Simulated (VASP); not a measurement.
# B5H9 (I4mm) in VASP: settings compared

One crystal, B5H9, is run at these levels: PBE, PBEsol, r2SCAN; tasks: electric field gradients.

All numbers are computed with VASP 6.6.1; they aren't measurements. Logs are shortened: lines on timing, memory, paths and dates and some standing lists are left out, and cuts for length are marked.

### Step 1. Starting point

It takes space group I4mm (No. 107, tetragonal). Conventional cell: a = 7.246 Å, b = 7.246 Å, c = 5.310 Å, α = 90.00°, β = 90.00°, γ = 90.00°. B (site symmetry 4mm) has 1 H at 1.18 Å as nearest neighbours. B (site symmetry m) has 3 H at 1.18 to 1.35 Å as nearest neighbours. H (site symmetry 4mm) is surrounded by 1 B at 1.18 Å. H (site symmetry m) has 1 B at 1.18 Å as nearest neighbours. Around H (site symmetry m) lie 2 B at 1.35 Å.

The cell comes from a database or a generator and needn't be the stable form of this composition.

### Step 2. Electric field gradients, PBE

File INCAR:

```
SYSTEM = B5H9
PREC = Accurate ; ENCUT = 520
EDIFF = 1E-8 ; ISMEAR = -1
SIGMA = 0.05 ; LREAL = .False.
LASPH = .True. ; NELM = 100
ALGO = Fast ; ISIF = 2
LWAVE = .False. ; LCHARG = .False.
GGA = PE ; LEFG = .True.
NBANDS = 25
```

File KPOINTS:

```
regular mesh
0
Gamma
  7 7 7
  0 0 0
```

File POSCAR:

```
B5H9
1.0
   -3.6229682900      3.6229682900      2.6550364400
    3.6229682900     -3.6229682900      2.6550364400
    3.6229682900      3.6229682900     -2.6550364400
B H
5 9
Direct
    0.2303706200      0.2303706200      0.0000000000
    0.1933508700      0.0189337500      0.1744171200
    0.8445166300      0.0189337500      0.8255828800
    0.0189337500      0.1933508700      0.1744171200
    0.0189337500      0.8445166300      0.8255828800
    0.4531173700      0.4531173700      0.0000000000
    0.3811923600      0.0446660000      0.3365263600
    0.7081396400      0.0446660000      0.6634736400
    0.0446660000      0.3811923600      0.3365263600
    0.0446660000      0.7081396400      0.6634736400
    0.9812044700      0.7183520300      0.0000000000
    0.7183520300      0.9812044700      0.0000000000
    0.7183520300      0.7183520300      0.7371475600
    0.9812044700      0.9812044700      0.2628524400
```

Potentials or basis: VASP PAW PBE potentials, release 64 (B, H).

Launch:

```console
> cat potpaw_PBE.64/B/POTCAR potpaw_PBE.64/H/POTCAR > POTCAR
> mpirun -np 1 vasp_std > vasp.out
```

OUTCAR:

```text
SYSTEM = B5H9
   PREC = Accurate
   ENCUT = 520
   EDIFF = 1E-8
   ISMEAR = -1
   LREAL = .False.
   LASPH = .True.
   NELM = 100
   ISIF = 2
   GGA = PE

 ion  position               nearest neighbor table
   1  0.230  0.230  0.000-   6 1.18   5 1.69   3 1.69   2 1.69   4 1.69
   2  0.193  0.019  0.174-   7 1.18  11 1.35  14 1.35   1 1.69   5 1.79   4 1.79
   3  0.845  0.019  0.826-   8 1.18  12 1.35  13 1.35   1 1.69   5 1.79   4 1.79
   4  0.019  0.193  0.174-   9 1.18  12 1.35  14 1.35   1 1.69   3 1.79   2 1.79
   5  0.019  0.845  0.826-  10 1.18  11 1.35  13 1.35   1 1.69   3 1.79   2 1.79
   6  0.453  0.453  0.000-   1 1.18
   7  0.381  0.045  0.337-   2 1.18
   8  0.708  0.045  0.663-   3 1.18
   9  0.045  0.381  0.337-   4 1.18
  10  0.045  0.708  0.663-   5 1.18
  11  0.981  0.718  0.000-   2 1.35   5 1.35
  12  0.718  0.981  0.000-   3 1.35   4 1.35
  13  0.718  0.718  0.737-   3 1.35   5 1.35
  14  0.981  0.981  0.263-   2 1.35   4 1.35

  LATTYP: Found a body centered tetragonal cell.
 ALAT       =     7.2459365800
 C/A-ratio  =     0.7328345786

  Lattice vectors:

 A1 = (  -3.6229682900,   3.6229682900,   2.6550364400)
 A2 = (   3.6229682900,  -3.6229682900,   2.6550364400)
 A3 = (   3.6229682900,   3.6229682900,  -2.6550364400)

Analysis of symmetry for initial positions (statically):
=====================================================================
 Subroutine PRICEL returns:
 Original cell was already a primitive cell.

 Routine SETGRP: Setting up the symmetry group for a
 body centered tetragonal supercell.

 Subroutine GETGRP returns: Found  8 space group operations
 (whereof  8 operations were pure point group operations)
 out of a pool of 16 trial point group operations.

The static configuration has the point symmetry C_4v.

Analysis of symmetry for dynamics (positions and initial velocities):
=====================================================================
 Subroutine PRICEL returns:
 Original cell was already a primitive cell.

 Routine SETGRP: Setting up the symmetry group for a
 body centered tetragonal supercell.

 Subroutine GETGRP returns: Found  8 space group operations
 (whereof  8 operations were pure point group operations)
 out of a pool of 16 trial point group operations.

The dynamic configuration has the point symmetry C_4v.

 Subroutine INISYM returns: Found  8 space group operations
 (whereof  8 operations are pure point group operations),
 and found     1 'primitive' translations

----------------------------------------------------------------------------------------

                                     Primitive cell

  volume of cell :     139.3990

  direct lattice vectors                    reciprocal lattice vectors
    -3.622968290  3.622968290  2.655036440     0.000000000  0.138008384  0.188321332
     3.622968290 -3.622968290  2.655036440     0.138008384  0.000000000  0.188321332
     3.622968290  3.622968290 -2.655036440     0.138008384  0.138008384  0.000000000

  length of vectors
     5.770703333  5.770703333  5.770703333     0.233476419  0.233476419  0.195173329

  position of ions in fractional coordinates (direct lattice)
     0.230370620  0.230370620  0.000000000
     0.193350870  0.018933750  0.174417120
     0.844516630  0.018933750  0.825582880
     0.018933750  0.193350870  0.174417120
     0.018933750  0.844516630  0.825582880
     0.453117370  0.453117370  0.000000000
     0.381192360  0.044666000  0.336526360
     0.708139640  0.044666000  0.663473640
     0.044666000  0.381192360  0.336526360
     0.044666000  0.708139640  0.663473640
     0.981204470  0.718352030  0.000000000
     0.718352030  0.981204470  0.000000000
     0.718352030  0.718352030  0.737147560
     0.981204470  0.981204470  0.262852440

  ion indices of the primitive-cell ions
   primitive index   ion index
                 1           1
                 2           2
                 3           3
                 4           4
                 5           5
                 6           6
                 7           7
                 8           8
                 9           9
                10          10
                11          11
                12          12
                13          13
                14          14

[... 78 lines left out ...]
   ISYM   =      2    0-nonsym 1-usesym 2-fastsym
   POTIM  = 0.5000    time-step for ionic-motion
   TEBEG  =    0.0;   TEEND  =   0.0 temperature during run
   PSTRESS=    0.0 pullay stress
   NELECT =      24.0000    total number of electrons
   NUPDOWN=      -1.0000    fix difference up-down
   EMIN   =  10.00;   EMAX   =-10.00  energy-range for DOS
   EFERMI =   0.00;   METHOD = LEGACY
   ISMEAR =    -1;   SIGMA  =   0.05  broadening in eV -4-tet -1-fermi 0-gaus
   EFERMI_NEDOS =   21; number of points for ismear=-14 and -15
   IALGO  =     68    algorithm
   IMIX   =      4    mixing-type and parameters
     AMIX     =   0.40;   BMIX     =  1.00
     AMIX_MAG =   1.60;   BMIX_MAG =  1.00
  volume/ion in A,a.u.               =       9.96        67.19
  Fermi-wavevector in a.u.,A,eV,Ry     =   0.910735  1.721040 11.285194  0.829438
  Thomas-Fermi vector in A             =   2.034932
   LORBIT       =      0    0 simple, 1 ext, 2 COOP (PROOUT), +10 PAW based schemes
   GGA     = PE    functional components
   LHFCALC =     F    Hartree Fock is set to
   AEXX    =    0.0000 exact exchange contribution
   IVDW    =     0    specifies the selected vdW correction
   LEPSILON=     F    determine dielectric tensor
   LRPA    =     F    only Hartree local field effects (RPA)
 non-spin polarized calculation
 RMM-DIIS sequential band-by-band and
  energy-cutoff  :      520.00
  volume of cell :      139.40
 maximum number of plane-waves:      3778
 NGX is ok and might be reduce to    48
   NGX = 21   NGY = 21   NGZ = 21

 number of electron      23.9999999 magnetization

 Free energy of the ion-electron system (eV)
  ---------------------------------------------------
  ext. energy  EPLUGINS =         0.00000000
  ---------------------------------------------------
  free energy    TOTEN  =       -64.72756377 eV

  energy without entropy =      -64.72756377  energy(sigma->0) =      -64.72756377

 E-fermi :  -2.2155     XC(G=0):  -7.0382

 val. band max:       -3.3796122630   @ k =  -0.4286   0.4286   0.4286
 cond. band min:       2.3446997596   @ k =   0.0000   0.0000   0.0000
 fundamental gap:      5.7243120226
 Fermi energy:        -2.2154965744

 k-point     1 :       0.0000    0.0000    0.0000
  band No.  band energies     occupation
      1     -15.2993      2.00000
      2     -10.4457      2.00000
      3     -10.4457      2.00000
      4      -8.6436      2.00000
      5      -7.1878      2.00000
      6      -7.0144      2.00000
[... 637 lines left out ...]
     23       7.1886      0.00000
     24       8.2828      0.00000

 [... further k-points ...]

 [bands above 24 left out]

------------------------ aborting loop because EDIFF is reached ----------------------------------------

  FORCE on cell =-STRESS in cart. coord.  units (eV):
  Direction    XX          YY          ZZ          XY          YZ          ZX
  --------------------------------------------------------------------------------------
  -------------------------------------------------------------------------------------
  Total        0.8010697      0.8010697      1.0178266      0.0000000      0.0000000      0.0000000
  in kB        9.2070682      9.2070682     11.6983559      0.0000000      0.0000000      0.0000000
  external PRESSURE =      10.0374975 kB  Pullay stress =       0.0000000 kB

 VOLUME and BASIS-vectors are now :
 -----------------------------------------------------------------------------
  energy-cutoff  :      520.00
  volume of cell :      139.40
      direct lattice vectors                 reciprocal lattice vectors
    -3.622968290  3.622968290  2.655036440     0.000000000  0.138008384  0.188321332
     3.622968290 -3.622968290  2.655036440     0.138008384  0.000000000  0.188321332
     3.622968290  3.622968290 -2.655036440     0.138008384  0.138008384  0.000000000

 POSITION                                       TOTAL-FORCE (eV/Angst)
 -----------------------------------------------------------------------------------
      0.00000      0.00000      1.22328        -0.000000     -0.000000      0.014372
      0.00000      1.26382      0.10054        -0.000000     -0.168916      0.032253
      0.00000      5.98212      0.10054        -0.000000      0.168916      0.032253
      1.26382      0.00000      0.10054        -0.168916      0.000000      0.032253
      5.98212      0.00000      0.10054         0.168916     -0.000000      0.032253
      0.00000      0.00000      2.40609        -0.000000     -0.000000      0.128547
      0.00000      2.43845      0.23718         0.000000      0.154803      0.012040
      0.00000      4.80749      0.23718        -0.000000     -0.154803      0.012040
      2.43845      0.00000      0.23718         0.154803      0.000000      0.012040
      4.80749      0.00000      0.23718        -0.154803     -0.000000      0.012040
     -0.95231      0.95231      4.51238        -0.038531      0.038531     -0.080023
      0.95231     -0.95231      4.51238         0.038531     -0.038531     -0.080023
      2.67066      2.67066      1.85735        -0.038531     -0.038531     -0.080023
      0.95231      0.95231      4.51238         0.038531      0.038531     -0.080023
 -----------------------------------------------------------------------------------
    total drift:                                0.000000      0.000000      0.000116

  FREE ENERGIE OF THE ION-ELECTRON SYSTEM (eV)
  ---------------------------------------------------
  free  energy   TOTEN  =       -64.7275637740 eV

  energy  without entropy=      -64.7275637740  energy(sigma->0) =      -64.72756377

 Electric field gradients (V/A^2)
---------------------------------------------------------------------
 ion       V_xx      V_yy      V_zz      V_xy      V_xz      V_yz
---------------------------------------------------------------------
   1       4.204     4.204    -8.409     0.000     0.000     0.000
   2      16.153   -20.499     4.347     0.000     0.000     7.337
   3      16.153   -20.499     4.347     0.000     0.000    -7.337
   4     -20.499    16.153     4.347     0.000     7.337     0.000
   5     -20.499    16.153     4.347     0.000    -7.337     0.000
   6     -10.819   -10.819    21.638    -0.001     0.000     0.000
   7      -9.771    20.186   -10.414    -0.000     0.000     3.727
   8      -9.771    20.186   -10.415    -0.000    -0.000    -3.727
   9      20.186    -9.771   -10.414    -0.000     3.727     0.000
  10      20.186    -9.771   -10.415    -0.000    -3.727    -0.000
  11      -0.841    -0.841     1.681     5.539     4.390    -4.391
  12      -0.841    -0.841     1.681     5.539    -4.391     4.390
  13      -0.840    -0.840     1.681    -5.541     4.390     4.390
  14      -0.841    -0.841     1.681    -5.541    -4.391    -4.391
---------------------------------------------------------------------

 Electric field gradients after diagonalization (V/A^2)
 (convention: |V_zz| > |V_xx| > |V_yy|)
----------------------------------------------------------------------
 ion       V_xx      V_yy      V_zz     asymmetry (V_yy - V_xx)/ V_zz
----------------------------------------------------------------------
   1       4.204     4.204    -8.409       0.000
   2      16.153     6.352   -22.504       0.436
   3      16.153     6.352   -22.504       0.436
   4      16.153     6.352   -22.504       0.436
   5      16.153     6.352   -22.504       0.436
   6     -10.819   -10.818    21.638       0.000
   7     -10.862    -9.771    20.633       0.053
   8     -10.862    -9.771    20.633       0.053
   9     -10.862    -9.771    20.633       0.053
  10     -10.862    -9.771    20.633       0.053
  11       5.053     4.699    -9.752       0.036
  12       5.053     4.699    -9.752       0.036
  13       5.052     4.700    -9.752       0.036
  14       5.054     4.700    -9.754       0.036
----------------------------------------------------------------------

           NMR quadrupolar parameters

 Cq : quadrupolar parameter    Cq=e*Q*V_zz/h
 eta: asymmetry parameters     (V_yy - V_xx)/ V_zz
 Q  : nuclear electric quadrupole moment in mb (millibarn)
----------------------------------------------------------------------
 ion       Cq(MHz)       eta       Q (mb)
----------------------------------------------------------------------
   1      -0.020       0.000       1.000
   2      -0.054       0.436       1.000
   3      -0.054       0.436       1.000
   4      -0.054       0.436       1.000
   5      -0.054       0.436       1.000
   6       0.052       0.000       1.000
   7       0.050       0.053       1.000
   8       0.050       0.053       1.000
   9       0.050       0.053       1.000
  10       0.050       0.053       1.000
  11      -0.024       0.036       1.000
  12      -0.024       0.036       1.000
  13      -0.024       0.036       1.000
  14      -0.024       0.036       1.000
----------------------------------------------------------------------
```

Wall time 2.7 min (1 thread of Intel Xeon 6975P-C (Granite Rapids), shared host); peak memory 0.36 GiB.

What came out:

- Free energy: -64.7276 eV
- Pressure: 1.0 GPa
- Largest force: 0.172 eV/Å
- Band gap on the k mesh: 5.72 eV, indirect (least direct gap 5.91 eV)

Forces in eV/Å, atoms in the order of the input:
```
B    0.000  0.000  0.014
B    0.000 -0.169  0.032
B    0.000  0.169  0.032
B   -0.169  0.000  0.032
B    0.169  0.000  0.032
H    0.000  0.000  0.129
H    0.000  0.155  0.012
H    0.000 -0.155  0.012
H    0.155  0.000  0.012
H   -0.155  0.000  0.012
H   -0.039  0.039 -0.080
H    0.039 -0.039 -0.080
H   -0.039 -0.039 -0.080
H    0.039  0.039 -0.080
```

Stress tensor (GPa, compression positive):
```
0.92 0.00 0.00
0.00 0.92 0.00
0.00 0.00 1.17
```

Levels at points of the mesh, in eV from the valence-band top:
| k point | band 8 | band 9 | band 10 | band 11 | band 12 | band 13 | band 14 | band 15 | band 16 | band 17 |
| --- | --- | --- | --- | --- | --- | --- | --- | --- | --- | --- |
| (0.00, 0.00, 0.00) | -1.76 | -1.46 | -1.46 | -0.19 | -0.19 | 5.72 | 6.80 | 6.80 | 7.03 | 8.57 |

Electric field gradients, principal values (V/Å²):
```csv
atom,Vxx,Vyy,Vzz
1 B,4.204,4.204,-8.409
2 B,6.352,16.153,-22.504
3 B,6.352,16.153,-22.504
4 B,6.352,16.153,-22.504
5 B,6.352,16.153,-22.504
6 H,-10.818,-10.819,21.638
7 H,-9.771,-10.862,20.633
8 H,-9.771,-10.862,20.633
9 H,-9.771,-10.862,20.633
10 H,-9.771,-10.862,20.633
11 H,4.699,5.053,-9.752
12 H,4.699,5.053,-9.752
13 H,4.700,5.052,-9.752
14 H,4.700,5.054,-9.754
```

Caveat: an odd mesh through Γ misses points on the zone boundary, where band edges often lie.

(Part 1 of 2 ends here.)
